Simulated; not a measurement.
Input of a run:

File input.yaml:

```yaml
crystal:
  lattice:
    - [1.8870902652, 1.0895120726, 8.7046986292]
    - [-1.8870902652, 1.0895120726, 8.7046986292]
    - [0.0, -2.1790241452, 8.7046986292]
  atoms:
    - { symbol: Se, position: [0.57597467, 0.57597467, 0.57597467] }
    - { symbol: Se, position: [0.75767237, 0.75767237, 0.75767237] }
    - { symbol: Ga, position: [0.95353952, 0.95353952, 0.95353952] }
    - { symbol: Ga, position: [0.04681344, 0.04681344, 0.04681344] }
hamiltonian:
  xc: pbesol
  pseudopotentials: { kind: paw }
kpoints:
  mp_grid: { grid: [8, 8, 8] }
scf:
  occupations: { method: fermi_dirac, width: 0.05 }
output:
  forces: true
  stress: true
  eigenvalues: true
relax:
  f_tol: 0.01
  max_steps: 40
  cell: { stress_tol: 0.05 }
```

Potentials or basis: built-in PAW.

The run is started by

```console
$ dft run input.yaml --threads 2 --pin off --max-ram 5632MiB --backend cpu --events-out ev --progress --plain --runs-dir out
```

Q: Estimate the band gap on the k mesh.

A: 1.02 eV, direct.

Q: Estimate the relaxed volume.

A: 24.83 Å³/atom.

Final structure:
```
Se Ga
1.0
     1.87374    1.08181    8.16484
    -1.87374    1.08181    8.16484
     0.00000   -2.16361    8.16484
Se Ga
2 2
Direct
  0.56935 0.56935 0.56935
  0.76430 0.76430 0.76430
  0.95052 0.95052 0.95052
  0.04982 0.04982 0.04982
```

Caveat: the plane-wave basis is chosen anew once the cell has moved, so the energies of steps on either side of that aren't comparable; the PAW data sets come from PBE, with cores solved anew for the run's functional, which leaves a small shift of forces and pressure. A k mesh can miss the band edges.
